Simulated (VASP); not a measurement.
Input of a VASP 6.6.1 run:

Contents of INCAR:

```
  PREC = Accurate
  ENCUT = 520
  EDIFF = 1E-8
  ISMEAR = -1
  SIGMA = 0.02
  LREAL = Auto
  LASPH = True
  NELM = 80
  ALGO = Normal
  ISIF = 2
  LWAVE = False
  LCHARG = False
  GGA = PE
  LEFG = True
  ISYM = 0
  NBANDS = 26
```

Contents of KPOINTS:

```
Automatic mesh
0
Gamma
  6 6 6
```

File POSCAR:

```
AlH3
1.0
    0.0000000000      4.4893505500      4.4893505500
    4.4893505500      0.0000000000      4.4893505500
    4.4893505500      4.4893505500      0.0000000000
Al H
4 12
Direct
    0.1250000000      0.6250000000      0.6250000000
    0.6250000000      0.1250000000      0.6250000000
    0.6250000000      0.6250000000      0.1250000000
    0.6250000000      0.6250000000      0.6250000000
    0.3050904100      0.3050904100      0.6949095900
    0.6949095900      0.6949095900      0.3050904100
    0.3050904100      0.6949095900      0.3050904100
    0.6949095900      0.3050904100      0.6949095900
    0.6949095900      0.3050904100      0.3050904100
    0.3050904100      0.6949095900      0.6949095900
    0.9449095900      0.9449095900      0.5550904100
    0.5550904100      0.5550904100      0.9449095900
    0.9449095900      0.5550904100      0.9449095900
    0.5550904100      0.9449095900      0.5550904100
    0.5550904100      0.9449095900      0.9449095900
    0.9449095900      0.5550904100      0.5550904100
```

Potentials or basis: VASP PAW PBE potentials, release 64 (Al, H).

Launch:

```console
$ cat potpaw_PBE.64/Al/POTCAR potpaw_PBE.64/H/POTCAR > POTCAR
$ mpirun -np 1 vasp_std > vasp.out
```

Problem. Estimate the pressure.

Solution. 1.5 GPa.

Problem. Predict the largest force.

Solution. 0.081 eV/Å.

Problem. Predict the band gap on the k mesh.

Solution. 3.23 eV, indirect (least direct gap 3.54 eV).

Electric field gradients, principal values (V/Å²):
```tsv
atom	Vxx	Vyy	Vzz
1 Al	-0.706	-0.706	1.412
2 Al	-0.706	-0.706	1.412
3 Al	-0.706	-0.706	1.412
4 Al	-0.706	-0.706	1.412
5 H	-5.034	-7.563	12.597
6 H	-5.034	-7.562	12.596
7 H	-5.034	-7.563	12.597
8 H	-5.034	-7.562	12.596
9 H	-5.034	-7.563	12.597
10 H	-5.034	-7.562	12.596
11 H	-5.034	-7.563	12.597
12 H	-5.034	-7.562	12.596
13 H	-5.034	-7.563	12.597
14 H	-5.034	-7.562	12.596
15 H	-5.034	-7.563	12.597
16 H	-5.034	-7.562	12.596
```

A k mesh can miss the band edges. As with any semilocal functional, this PBE gap is likely too small.

Timing: the VASP run behind this (16 atoms in its input) took 12 min of wall time on one MPI rank of Intel Xeon 6975P-C (Granite Rapids). The host was shared with other jobs.
